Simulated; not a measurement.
## TiPd: course of a relaxation

All numbers below come from DFT r2SCAN, scalar-relativistic, plane waves, PAW. Settings: 500 eV cutoff, 16×16×16 k-mesh, Gaussian smearing of 0.10 eV, no spin polarisation.

What was changed: uniaxial strain along c, with a, b and atoms relaxed: +4.5 %.

Command:

```bash
dft run input.yaml --threads 1 --pin off --max-ram 2560MiB --backend cpu --events-out ev --progress --plain --runs-dir out
```

Input:

```yaml
crystal:
  lattice:
    - [3.1198923272, 0.0, 0.0]
    - [0.0, 3.1198923272, 0.0]
    - [0.0, 0.0, 3.2973830411]
  atoms:
    - { symbol: Ti, position: [0.5, 0.5, 0.5] }
    - { symbol: Pd, position: [0.0, 0.0, 0.0] }
basis:
  ecutwfc: 500
kpoints:
  mp_grid: { grid: [16, 16, 16] }
hamiltonian:
  xc: r2scan
scf:
  occupations: { method: gaussian, width: 0.1 }
output:
  forces: true
  stress: true
  eigenvalues: true
relax:
  adjacent_minimum: "off"
  f_tol: 0.008
  max_steps: 40
  cell: { stress_tol: 0.015, fix: [c, angles] }
```

F is the free energy. Steps run on the plane waves of an earlier cell, but the last one, and at times one on the way, on a freshly chosen basis, so a repeated geometry can differ a little in energy. The held parts of the cell keep their stress, so P needn't end at zero.

Steps:

```
step F − F(1) (eV) largest force component (eV/Å) V (Å³/atom) P (GPa)
   1         0.0000                           0.000       16.048    -3.59
   2        -0.0070                           0.000       15.318     4.02
   3        -0.0121                           0.000       15.635     0.48
   4        -0.0121                           0.000       15.618     0.66
   5        -0.0112                           0.000       15.618     0.64
   6        -0.0112                           0.000       15.615     0.67
   7        -0.0112                           0.000       15.615     0.67
```

Relaxed structure:

```xyz
2
Lattice="3.0775 0.0000 0.0000 0.0000 3.0775 0.0000 0.0000 0.0000 3.2974" Properties=species:S:1:pos:R:3 pbc="T T T"
Ti    1.5387    1.5387    1.6487
Pd    0.0000    0.0000    0.0000
```

The structure is tetragonal, space group P4/mmm (No. 123). The conventional cell has a = 3.077 Å, b = 3.077 Å, c = 3.297 Å, α = 90.00°, β = 90.00°, γ = 90.00°. Ti (site symmetry 4/mmm) is surrounded by 8 Pd at 2.73 Å and 4 Ti at 3.08 Å. Pd (site symmetry 4/mmm) has 8 Ti at 2.73 Å and 4 Pd at 3.08 Å as nearest neighbours.

The run converged. The run took 3.2 min on 1 thread of Arm Neoverse V2 (shared host), peak memory 0.61 GiB.